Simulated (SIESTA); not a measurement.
Crystal: NiO2.

```
Ni O
1.0
     2.43770   -1.40705    0.00000
     2.43770    1.40705    0.00000
    -1.60732    0.00000    4.52531
Ni O
1 2
Direct
  0.00000 0.00000 0.00000
  0.26200 0.26200 0.76900
  0.73800 0.73800 0.23100
```

- Program: SIESTA 5.4.2
- Task: single point
- Functional: PBE
- Potentials or basis: PseudoDojo 0.4 standard (PBE files)
- Basis: DZP (energy shift 0.003 Ry; two zetas on semicore shells)
- Grid cutoff: 800 Ry
- Energy shift: 0.003 Ry
- k mesh: 11 × 11 × 6
- Occupations: fermi-dirac, width 0.05 eV
- Spin: collinear spin, ferromagnetic start
- Starting moments: [1.0, 0.0, 0.0] μB

On this cell: pressure -8.7 GPa; largest force 1.419 eV/Å; net moment 0.00 μB per cell; band gap on the k mesh 0.67 eV, indirect (least direct gap 0.82 eV).

The same run follows on a disturbed copy (atoms moved at random, drawn with an rms of 0.05 Å):

```
Ni O
1.0
     2.43770   -1.40705    0.00000
     2.43770    1.40705    0.00000
    -1.60732    0.00000    4.52531
Ni O
1 2
Direct
  0.01786 0.99624 0.00669
  0.26107 0.27106 0.77033
  0.74577 0.74526 0.24775
```

Task: What does the disturbed cell give?

Result: The energy moves by +44.3 meV/atom; pressure -12.0 GPa; largest force 2.061 eV/Å; net moment 0.00 μB per cell; band gap on the k mesh 0.59 eV, indirect (least direct gap 0.72 eV).

Forces on the atoms (eV/Å):
```
Ni  -0.143  0.683  0.247
O   -0.160 -0.411  1.773
O    0.304 -0.273 -2.020
```

Stress tensor (GPa, compression positive):
```
 -9.42   0.20   2.54
  0.20  -7.88   0.72
  2.54   0.72 -18.83
```

Caveats: short orbitals over semicore shells can move pressures by several GPa; an odd mesh through Γ misses points on the zone boundary, where band edges often lie; the basis of atomic orbitals isn't converged, which shifts pressures, moduli and gaps; forces of over 1 eV/Å show positions far from the minimum, so gaps and moduli don't describe the material at rest (some runs).

Time and hardware: of two timed runs behind this (PBE single point; inputs of 3 atoms), the shorter took 69 s of wall time and the longer 71 s, on one thread of Intel Xeon 6975P-C (Granite Rapids). Launch command: `siesta NiO2.fdf > NiO2.out 2>&1`. The hosts were shared, so the times are rough.
